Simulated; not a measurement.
Here is a calculation.

Contents of input.yaml:

```yaml
crystal:
  lattice:
    - [-2.47805, 2.631704, 1.484833]
    - [2.47805, -2.631704, 1.484833]
    - [2.47805, 2.631704, -1.484833]
  atoms:
    - { symbol: As, position: [0.952416, 0.952416, 0.0] }
    - { symbol: Ga, position: [0.602063, 0.102063, 0.5] }
hamiltonian:
  xc: revpbe
  pseudopotentials: { kind: paw }
  dispersion: d3bj
kpoints:
  mp_grid: { grid: [10, 10, 10] }
scf:
  occupations: { method: fermi_dirac, width: 0.05 }
output:
  forces: true
  stress: true
  eigenvalues: true
relax:
  f_tol: 0.01
  max_steps: 40
  cell: { stress_tol: 0.05 }
```

Potentials or basis: built-in PAW.

Command:

```sh
$ dft run input.yaml --threads 2 --pin off --max-ram 5632MiB --backend cpu --events-out ev --progress --plain --runs-dir out
```

Problem. Predict the space group after relaxing (to 0.05 Å).

Solution. I-4m2 (No. 119).

Problem. Estimate the band gap on the k mesh.

Solution. None (metal or under the smearing width).

The path:
```
step  energy change (eV)  largest force (eV/Å)  volume (Å³)
   1              0.0000                0.0142        38.73
   2             -0.0408                0.0191        35.10
   3             -0.0477                0.0418        36.03
   4             -0.0534                0.0565        36.20
   5             -0.0563                0.0489        36.13
   6             -0.0595                0.0042        35.98
   7             -0.0596                0.0004        35.99
   8             -0.0588                0.0003        35.99
```

Caveat: the plane-wave basis is chosen anew once the cell has moved, so the energies of steps on either side of that aren't comparable; pairwise dispersion overbinds metals, which lowers pressure and volume; the PAW data sets come from PBE, with cores solved anew for the run's functional, which leaves a small shift of forces and pressure.

Time and hardware: the revPBE+D3(BJ) cell relaxation behind this (2 atoms in its input) took 62 s of wall time on 2 threads of Intel Xeon Platinum 8488C (Sapphire Rapids), with a peak memory of 0.51 GiB. The host was shared with other jobs. The program was a development build.
